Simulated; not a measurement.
## YSe (Fm-3m) under several functionals

Plane-wave DFT with scalar-relativistic PAW potentials. The same structure was relaxed (cell and atoms, symmetry kept) in separate runs at each level. No spin polarisation.

```tsv
level	cutoff (eV)	k mesh	V (Å³/atom)	a (Å)	B0 (GPa)
LDA	420	12×12×12	22.438	5.641	–
PBEsol	420	12×12×12	23.015	5.689	87
PBE+D3(BJ)	420	12×12×12	23.145	5.700	–
r2SCAN	500	12×12×12	23.876	5.759	84
```

Task: Where does PBE (420 eV, k mesh 12×12×12) fall?

Result: V (Å³/atom) 24.008, a (Å) 5.770. Its volume is the largest of the set. The usual order of volumes, LDA < PBEsol < PBE, holds here (22.438, 23.015, 24.008 Å³/atom). As a rule LDA overbinds; PBEsol, built on the gradient expansion of slowly varying densities, lies between LDA and PBE; PBE's stronger gradient term for exchange weakens bonds. Adding D3 to PBE changes the volume by -3.6 %; the term is attractive, so it pulls cells in. In metals the pairwise form ignores screening by the conduction electrons, so it can pull in too far. r2SCAN lies 0.5 % under PBE in volume. B0 goes from 87.1 to 84.1 GPa as the volume grows by 3.7 %; on one curve with B' = 4.4 the volume alone, B ∝ V^(−B'), would give 74.2 GPa, and the rest of the difference is the functional's own stiffness.

Spin polarisation was left out, and a magnetic state may lie lower.

Time and hardware: 19 of the runs behind this (inputs of 2 atoms) needed 3.1 to 39 s of wall time each (median 7.6 s), on one thread of various Arm Neoverse and Intel Xeon processors (where recorded). Among them: PBEsol single point (7 runs), 3.1 to 3.5 s each; r2SCAN cell relaxation, 39 s. This isn't a like-for-like benchmark. Some hosts were shared, and the program was a development build.
